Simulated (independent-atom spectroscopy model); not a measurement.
Simulated without chemical shifts from Dirac-Slater cross sections, dipole angular factors and TPP-2M paths; analyser transmission is flat. The TPP-2M gap parameter is set to 0, which shortens the paths if the solid is an insulator. The tabulated P 2p energy lies about 5 eV above that of elemental phosphorus, near the values of phosphates. At this photon energy non-dipole terms are ignored and TPP-2M is extrapolated. Listed are full shells bound by more than 14 eV, with kinetic energy above 150 eV and area above 1 % of the strongest (a doublet is listed only if both partners pass the cuts on binding and kinetic energy, and then whole if its stronger partner passes 1 %); Auger lines and the 2s levels of N, O and F are left out, and shallow levels are bands in real solids. Conditions: photon energy 2984.3 eV, 60° between source and analyser; density 1.981 g/cm³.

Question: Which composition gives this spectrum?

```
binding energy (eV)  relative intensity
               16.2                 1.5
               18.3                 3.8
               34.8                 5.7
              135.3                 4.9
              136.2                 2.5
              189.3                15.4
              294.6                23.6
              297.3                12.2
              378.6                42.2
             2145.5               100.0
```

In this model the signal per atom, relative to the largest, is 1.00 for the peak at 2145.5, 0.317 for the peak at 378.6.

A. K₄P₃
B. K₂P₃
C. KP
D. K₃P

Answer: A. Assignments: 16.2 P 3s, 18.3 K 3p, 34.8 K 3s, 135.3 P 2p3/2, 136.2 P 2p1/2, 189.3 P 2s, 294.6 K 2p3/2, 297.3 K 2p1/2, 378.6 K 2s, 2145.5 P 1s. Intensity over signal per atom gives P 100.0/1.00 ≈ 100, K 42.2/0.317 ≈ 130, in the ratio 3 : 4.
